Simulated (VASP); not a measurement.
# GaSe (P6_3/mmc) in VASP: settings compared

One crystal, GaSe, is run at these levels: LDA, PBE; tasks: electron localisation function, single point.

All numbers are computed with VASP 6.6.1; they aren't measurements. Logs are shortened: lines on timing, memory, paths and dates and some standing lists are left out, and cuts for length are marked.

### 1 The structure

It takes space group P6_3/mmc (No. 194, hexagonal). The conventional cell has a = 3.742 Å, b = 3.742 Å, c = 15.919 Å, α = 90.00°, β = 90.00°, γ = 120.00°. Se (site symmetry 3m) is surrounded by 3 Ga at 2.48 Å. Ga (site symmetry 3m) is surrounded by 1 Ga at 2.32 Å and 3 Se at 2.48 Å.

### 2 Electron localisation function, LDA

The input, INCAR:

```
SYSTEM = GaSe
ALGO = Normal
EDIFF = 1E-7
ENCUT = 520
ISIF = 2
ISMEAR = 0
LASPH = .True.
LCHARG = .True.
LELF = .True.
LREAL = .False.
LWAVE = .False.
NELM = 100
PREC = Accurate
SIGMA = 0.02
```

The input, KPOINTS:

```
k-points
0
Gamma
  6 6 2
  0 0 0
```

The input, POSCAR:

```
GaSe
1.0
    3.7420000000      0.0000000000      0.0000000000
   -1.8710000000      3.2406670610      0.0000000000
    0.0000000000      0.0000000000     15.9190000000
Se Ga
4 4
Direct
    0.6666666667      0.3333333333      0.4000000000
    0.3333333333      0.6666666667      0.9000000000
    0.6666666667      0.3333333333      0.1000000000
    0.3333333333      0.6666666667      0.6000000000
    0.6666666667      0.3333333333      0.8230000000
    0.3333333333      0.6666666667      0.3230000000
    0.6666666667      0.3333333333      0.6770000000
    0.3333333333      0.6666666667      0.1770000000
```

Potentials or basis: VASP PAW LDA potentials, release 64 (Se, Ga_d).

On the command line:

```console
> cat potpaw_LDA.64/Se/POTCAR potpaw_LDA.64/Ga_d/POTCAR > POTCAR
> mpirun -np 1 vasp_std > vasp.out
```

OUTCAR:

```text
SYSTEM = GaSe
   EDIFF = 1E-7
   ENCUT = 520
   ISIF = 2
   ISMEAR = 0
   LASPH = .True.
   LREAL = .False.
   NELM = 100
   PREC = Accurate

 ion  position               nearest neighbor table
   1  0.667  0.333  0.400-   6 2.48   6 2.48   6 2.48
   2  0.333  0.667  0.900-   5 2.48   5 2.48   5 2.48
   3  0.667  0.333  0.100-   8 2.48   8 2.48   8 2.48
   4  0.333  0.667  0.600-   7 2.48   7 2.48   7 2.48
   5  0.667  0.333  0.823-   7 2.32   2 2.48   2 2.48   2 2.48
   6  0.333  0.667  0.323-   8 2.32   1 2.48   1 2.48   1 2.48
   7  0.667  0.333  0.677-   5 2.32   4 2.48   4 2.48   4 2.48
   8  0.333  0.667  0.177-   6 2.32   3 2.48   3 2.48   3 2.48

  LATTYP: Found a hexagonal cell.
 ALAT       =     3.7420000000
 C/A-ratio  =     4.2541421700

  Lattice vectors:

 A1 = (   3.7420000000,   0.0000000000,   0.0000000000)
 A2 = (  -1.8710000000,   3.2406670610,   0.0000000000)
 A3 = (   0.0000000000,   0.0000000000,  15.9190000000)

Analysis of symmetry for initial positions (statically):
=====================================================================
 Subroutine PRICEL returns:
 Original cell was already a primitive cell.

 Routine SETGRP: Setting up the symmetry group for a
 hexagonal supercell.

 Subroutine GETGRP returns: Found 24 space group operations
 (whereof 12 operations were pure point group operations)
 out of a pool of 24 trial point group operations.

The static configuration has the point symmetry D_3d.
 The point group associated with its full space group is D_6h.

Analysis of symmetry for dynamics (positions and initial velocities):
=====================================================================
 Subroutine PRICEL returns:
 Original cell was already a primitive cell.

 Routine SETGRP: Setting up the symmetry group for a
 hexagonal supercell.

 Subroutine GETGRP returns: Found 24 space group operations
 (whereof 12 operations were pure point group operations)
 out of a pool of 24 trial point group operations.

The dynamic configuration has the point symmetry D_3d.
 The point group associated with its full space group is D_6h.

 Subroutine INISYM returns: Found 24 space group operations
 (whereof 12 operations are pure point group operations),
 and found     1 'primitive' translations

----------------------------------------------------------------------------------------

                                     Primitive cell

  volume of cell :     193.0430

  direct lattice vectors                    reciprocal lattice vectors
     3.742000000  0.000000000  0.000000000     0.267236772  0.154289222  0.000000000
    -1.871000000  3.240667061  0.000000000     0.000000000  0.308578444  0.000000000
     0.000000000  0.000000000 15.919000000     0.000000000  0.000000000  0.062818016

  length of vectors
     3.742000000  3.742000000 15.919000000     0.308578444  0.308578444  0.062818016

  position of ions in fractional coordinates (direct lattice)
     0.666666667  0.333333333  0.400000000
     0.333333333  0.666666667  0.900000000
     0.666666667  0.333333333  0.100000000
     0.333333333  0.666666667  0.600000000
     0.666666667  0.333333333  0.823000000
     0.333333333  0.666666667  0.323000000
     0.666666667  0.333333333  0.677000000
     0.333333333  0.666666667  0.177000000

  ion indices of the primitive-cell ions
   primitive index   ion index
                 1           1
                 2           2
                 3           3
                 4           4
                 5           5
                 6           6
                 7           7
                 8           8

----------------------------------------------------------------------------------------

 KPOINTS: k-points

Automatic generation of k-mesh.
 Grid dimensions read from file:
 generate k-points for:    6    6    2

 Generating k-lattice:

  Cartesian coordinates                     Fractional coordinates (reciprocal lattice)
     0.044539462  0.025714870  0.000000000     0.166666667  0.000000000  0.000000000
     0.000000000  0.051429741  0.000000000     0.000000000  0.166666667  0.000000000
     0.000000000  0.000000000  0.031409008     0.000000000  0.000000000  0.500000000

  Length of vectors
     0.051429741  0.051429741  0.031409008

  Shift w.r.t. Gamma in fractional coordinates (k-lattice)
     0.000000000  0.000000000  0.000000000

 Subroutine IBZKPT returns following result:
 ===========================================

 Found     14 irreducible k-points:

 Following reciprocal coordinates:
            Coordinates               Weight
  0.000000  0.000000  0.000000      1.000000
  0.166667  0.000000  0.000000      6.000000
  0.333333  0.000000  0.000000      6.000000
  0.500000  0.000000  0.000000      3.000000
  0.166667  0.166667  0.000000      6.000000
  0.333333  0.166667  0.000000     12.000000
  0.333333  0.333333  0.000000      2.000000
  0.000000  0.000000  0.500000      1.000000
  0.166667  0.000000  0.500000      6.000000
  0.333333  0.000000  0.500000      6.000000
  0.500000  0.000000  0.500000      3.000000
  0.166667  0.166667  0.500000      6.000000
  0.333333  0.166667  0.500000     12.000000
  0.333333  0.333333  0.500000      2.000000
   k-points           NKPTS =     14   k-points in BZ     NKDIM =     14   number of bands    NBANDS=     45
   number of dos      NEDOS =    301   number of ions     NIONS =      8
   total plane-waves  NPLWV =  94080
   dimension x,y,z NGX =    28 NGY =   28 NGZ =  120
   dimension x,y,z NGXF=    56 NGYF=   56 NGZF=  240
   ions per type =               4   4
   NGX,Y,Z   is equivalent  to a cutoff of  12.44, 12.44, 12.53 a.u.
   NGXF,Y,Z  is equivalent  to a cutoff of  24.88, 24.88, 25.06 a.u.
 SYSTEM =  GaSe
   PREC   = accura    normal or accurate (medium, high low for compatibility)
   ISTART =      0    job   : 0-new  1-cont  2-samecut
   ICHARG =      2    charge: 1-file 2-atom 10-const
   ISPIN  =      1    spin polarized calculation?
   LNONCOLLINEAR =      F non collinear calculations
   LSORBIT =      F    spin-orbit coupling
   LASPH  =      T    aspherical Exc in radial PAW
   ENCUT  =  520.0 eV  38.22 Ry    6.18 a.u.   6.96  6.96 29.60*2*pi/ulx,y,z
   NELM   =    100;   NELMIN=  2; NELMDL= -5     # of ELM steps
   EDIFF  = 0.1E-06   stopping-criterion for ELM
   LREAL  =      F    real-space projection
   EDIFFG = 0.1E-05   stopping-criterion for IOM
   NSW    =      0    number of steps for IOM
   IBRION =     -1    ionic relax: 0-MD 1-quasi-New 2-CG
   NFREE  =      0    steps in history (QN), initial steepest desc. (CG)
   ISIF   =      2    stress and relaxation
   ISYM   =      2    0-nonsym 1-usesym 2-fastsym
   POTIM  = 0.5000    time-step for ionic-motion
   TEBEG  =    0.0;   TEEND  =   0.0 temperature during run
   PSTRESS=    0.0 pullay stress
   NELECT =      76.0000    total number of electrons
   NUPDOWN=      -1.0000    fix difference up-down
   EMIN   =  10.00;   EMAX   =-10.00  energy-range for DOS
   EFERMI =   0.00;   METHOD = LEGACY
   ISMEAR =     0;   SIGMA  =   0.02  broadening in eV -4-tet -1-fermi 0-gaus
   EFERMI_NEDOS =   21; number of points for ismear=-14 and -15
   IALGO  =     38    algorithm
   IMIX   =      4    mixing-type and parameters
     AMIX     =   0.40;   BMIX     =  1.00
     AMIX_MAG =   1.60;   BMIX_MAG =  1.00
  volume/ion in A,a.u.               =      24.13       162.84
  Fermi-wavevector in a.u.,A,eV,Ry     =   1.199853  2.267393 19.587589  1.439647
  Thomas-Fermi vector in A             =   2.335705
   LORBIT       =      0    0 simple, 1 ext, 2 COOP (PROOUT), +10 PAW based schemes
   GGA     = CA    functional components
   LHFCALC =     F    Hartree Fock is set to
   AEXX    =    0.0000 exact exchange contribution
   IVDW    =     0    specifies the selected vdW correction
   LEPSILON=     F    determine dielectric tensor
   LRPA    =     F    only Hartree local field effects (RPA)
 non-spin polarized calculation
 Gauss-broadening in eV      SIGMA  =   0.02
  energy-cutoff  :      520.00
  volume of cell :      193.04
 maximum number of plane-waves:      5220
 NGX is ok and might be reduce to    28
   NGX = 13   NGY = 13   NGZ = 59

 number of electron      76.0000019 magnetization

 Free energy of the ion-electron system (eV)
  ---------------------------------------------------
  ext. energy  EPLUGINS =         0.00000000
  ---------------------------------------------------
  free energy    TOTEN  =       -35.23581989 eV

  energy without entropy =      -35.23581989  energy(sigma->0) =      -35.23581989

 E-fermi :   3.4241     XC(G=0):  -9.6944

 val. band max:        3.3039334465   @ k =   0.0000   0.0000   0.0000
 cond. band min:       4.2927957281   @ k =   0.0000   0.0000   0.0000
 fundamental gap:      0.9888622817
 Fermi energy:         3.4240713049

 k-point     1 :       0.0000    0.0000    0.0000
  band No.  band energies     occupation
      1     -12.0263      2.00000
      2     -12.0262      2.00000
      3     -11.8396      2.00000
      4     -11.8396      2.00000
      5     -11.8395      2.00000
      6     -11.8395      2.00000
[... 37 lines left out ...]
     44       7.2219      0.00000
     45       7.2935      0.00000

 k-point     2 :       0.1667    0.0000    0.0000
  band No.  band energies     occupation
      1     -12.0224      2.00000
      2     -12.0222      2.00000
      3     -11.8979      2.00000
      4     -11.8922      2.00000
      5     -11.8405      2.00000
      6     -11.8404      2.00000
[... 37 lines left out ...]
     44       7.5356      0.00000
     45       7.6096      0.00000

 k-point     3 :       0.3333    0.0000    0.0000
  band No.  band energies     occupation
      1     -12.0172      2.00000
      2     -12.0167      2.00000
      3     -11.9759      2.00000
      4     -11.9695      2.00000
      5     -11.8593      2.00000
      6     -11.8530      2.00000
[... 37 lines left out ...]
     44       7.2453      0.00000
     45       7.5841      0.00000

 k-point     4 :       0.5000    0.0000    0.0000
  band No.  band energies     occupation
      1     -12.0216      2.00000
      2     -12.0215      2.00000
      3     -11.9973      2.00000
      4     -11.9941      2.00000
      5     -11.8875      2.00000
      6     -11.8839      2.00000
[... 421 lines left out ...]
     44       6.8465      0.00000
     45       8.0881      0.00000

 k-point    13 :       0.3333    0.1667    0.5000
  band No.  band energies     occupation
      1     -12.0151      2.00000
      2     -12.0151      2.00000
      3     -11.9945      2.00000
      4     -11.9945      2.00000
      5     -11.8812      2.00000
      6     -11.8812      2.00000
[... 37 lines left out ...]
     44       6.8560      0.00000
     45       7.9564      0.00000

 k-point    14 :       0.3333    0.3333    0.5000
  band No.  band energies     occupation
      1     -12.0105      2.00000
      2     -12.0105      2.00000
      3     -12.0034      2.00000
      4     -12.0034      2.00000
      5     -11.8903      2.00000
      6     -11.8903      2.00000
[... 37 lines left out ...]
     44       7.2215      0.00000
     45       7.9638      0.00000

------------------------ aborting loop because EDIFF is reached ----------------------------------------

  FORCE on cell =-STRESS in cart. coord.  units (eV):
  Direction    XX          YY          ZZ          XY          YZ          ZX
  --------------------------------------------------------------------------------------
  -------------------------------------------------------------------------------------
  Total       -2.9041542     -2.9041542      0.0021220      0.0000000      0.0000000      0.0000000
  in kB      -24.1032869    -24.1032869      0.0176115      0.0000000      0.0000000      0.0000000
  external PRESSURE =     -16.0629874 kB  Pullay stress =       0.0000000 kB

 VOLUME and BASIS-vectors are now :
 -----------------------------------------------------------------------------
  energy-cutoff  :      520.00
  volume of cell :      193.04
      direct lattice vectors                 reciprocal lattice vectors
     3.742000000  0.000000000  0.000000000     0.267236772  0.154289222  0.000000000
    -1.871000000  3.240667061  0.000000000     0.000000000  0.308578444  0.000000000
     0.000000000  0.000000000 15.919000000     0.000000000  0.000000000  0.062818016

 POSITION                                       TOTAL-FORCE (eV/Angst)
 -----------------------------------------------------------------------------------
      1.87100      1.08022      6.36760         0.000000     -0.000000     -0.539874
     -0.00000      2.16044     14.32710        -0.000000      0.000000     -0.539874
      1.87100      1.08022      1.59190         0.000000     -0.000000      0.539874
     -0.00000      2.16044      9.55140        -0.000000      0.000000      0.539874
      1.87100      1.08022     13.10134         0.000000     -0.000000      1.225865
     -0.00000      2.16044      5.14184        -0.000000      0.000000      1.225865
      1.87100      1.08022     10.77716         0.000000     -0.000000     -1.225865
     -0.00000      2.16044      2.81766         0.000000      0.000000     -1.225865
 -----------------------------------------------------------------------------------
    total drift:                               -0.000000      0.000000      0.000000

  FREE ENERGIE OF THE ION-ELECTRON SYSTEM (eV)
  ---------------------------------------------------
  free  energy   TOTEN  =       -35.2358198928 eV

  energy  without entropy=      -35.2358198928  energy(sigma->0) =      -35.23581989
```

Run time: 1.8 min. Hardware: 1 thread of Intel Xeon Platinum 8488C (Sapphire Rapids), shared host; peak memory 0.28 GiB.

Results:

* Free energy: -35.2358 eV
* Pressure: -1.6 GPa
* Largest force: 1.226 eV/Å
* Band gap on the k mesh: 0.99 eV, direct

Forces in eV/Å, atoms in the order of the input:
```
Se   0.000  0.000 -0.540
Se   0.000  0.000 -0.540
Se   0.000  0.000  0.540
Se   0.000  0.000  0.540
Ga   0.000  0.000  1.226
Ga   0.000  0.000  1.226
Ga   0.000  0.000 -1.226
Ga   0.000  0.000 -1.226
```

Caveat: forces of over 1 eV/Å show positions far from the minimum, so gaps and moduli don't describe the material at rest. A k mesh can miss the band edges.

### 3 Single point, PBE

The input, INCAR:

```
SYSTEM = GaSe
ALGO = Normal ; DIPOL = 0.5 0.5 0.500
EDIFF = 1E-8 ; ENCUT = 750
GGA = PE ; IDIPOL = 3
ISIF = 2 ; ISMEAR = 0
LASPH = .TRUE. ; LCHARG = .FALSE.
LDIPOL = .TRUE. ; LREAL = .FALSE.
LVACPOTAV = .TRUE. ; LVHAR = .TRUE.
LWAVE = .FALSE. ; NBANDS = 31
NELM = 120 ; PREC = Accurate
SIGMA = 0.05
```

The input, KPOINTS:

```
k-points
0
G
  11 11 1
  0 0 0
```

The input, POSCAR:

```
GaSe
1.0
    3.7420000000      0.0000000000      0.0000000000
   -1.8710000000      3.2406670600      0.0000000000
    0.0000000000      0.0000000000     26.7757000000
Se Ga
2 2
Direct
    0.3333333333      0.6666666667      0.4108202587
    0.3333333333      0.6666666667      0.5891797413
    0.6666666667      0.3333333333      0.4565991926
    0.6666666667      0.3333333333      0.5434008074
```

Potentials or basis: VASP PAW PBE potentials, release 64 (Se, Ga_d).

On the command line:

```console
> cat potpaw_PBE.64/Se/POTCAR potpaw_PBE.64/Ga_d/POTCAR > POTCAR
> mpirun -np 1 vasp_std > vasp.out
```

Run time: 7.9 min. Hardware: 1 thread of Intel Xeon 6975P-C (Granite Rapids), shared host; peak memory 0.78 GiB.

It converged, with:

```
Free energy                            : -15.0738 eV
Largest force                          : 1.259 eV/Å
Band gap on the k mesh                 : 2.39 eV, indirect (least direct gap 2.48 eV)
Ionisation potential of the upper face : 5.96 eV
```

Forces in eV/Å, atoms in the order of the input:
```
Se   0.000  0.000  0.111
Se   0.000  0.000 -0.111
Ga   0.000  0.000 -1.259
Ga   0.000  0.000  1.259
```

Levels at points of the mesh, in eV from the valence-band top:
```
           k point  band 15  band 16  band 17  band 18  band 19  band 20  band 21  band 22  band 23  band 24
(0.00, 0.00, 0.00)    -0.25    -0.25    -0.11    -0.11    -0.09     2.39     3.37     4.90     4.90     5.57
```

### 4 For comparison

An earlier run on the cell as given: functional PBE; potentials or basis VASP PAW PBE potentials, release 64 (Se, Ga_d); cutoff 520 eV; k mesh 8 × 8 × 2; occupations fermi-dirac, width 0.05 eV; no spin polarisation.

* Pressure: 3.1 GPa
* Largest force: 1.227 eV/Å
* Band gap on the k mesh: 1.20 eV, direct

### 5 Summary

| task | level | potentials or basis | cell | k mesh | cutoff (eV) | smearing | vacuum (Å) | dipole correction | gap on the mesh (eV) | pressure (GPa) | largest force (eV/Å) |
| --- | --- | --- | --- | --- | --- | --- | --- | --- | --- | --- | --- |
| electron localisation function | LDA | VASP PAW LDA potentials, release 64 (Se, Ga_d) | P6_3/mmc, 24.13 Å³/atom | 6 × 6 × 2 | 520 | gaussian 0.02 eV | - | - | 0.99 | -1.6 | 1.23 |
| single point | PBE | VASP PAW PBE potentials, release 64 (Se, Ga_d) | P-6m2, 81.17 Å³/atom | 11 × 11 × 1 | 750 | gaussian 0.05 eV | 22 | yes | 2.39 | - | 1.26 |
| single point | PBE | VASP PAW PBE potentials, release 64 (Se, Ga_d) | P6_3/mmc, 24.13 Å³/atom | 8 × 8 × 2 | 520 | fermi-dirac 0.05 eV | - | - | 1.20 | 3.1 | 1.23 |

Alike in all rows: no spin polarisation.

Caveats: forces of over 1 eV/Å show positions far from the minimum, so gaps and moduli don't describe the material at rest (some runs); this functional lacks dispersion, which binds the layers, so the pressure and a relaxed spacing across them are unreliable (some runs).

Total energies depend on the potentials used, so only differences within one code and one set of settings carry meaning.
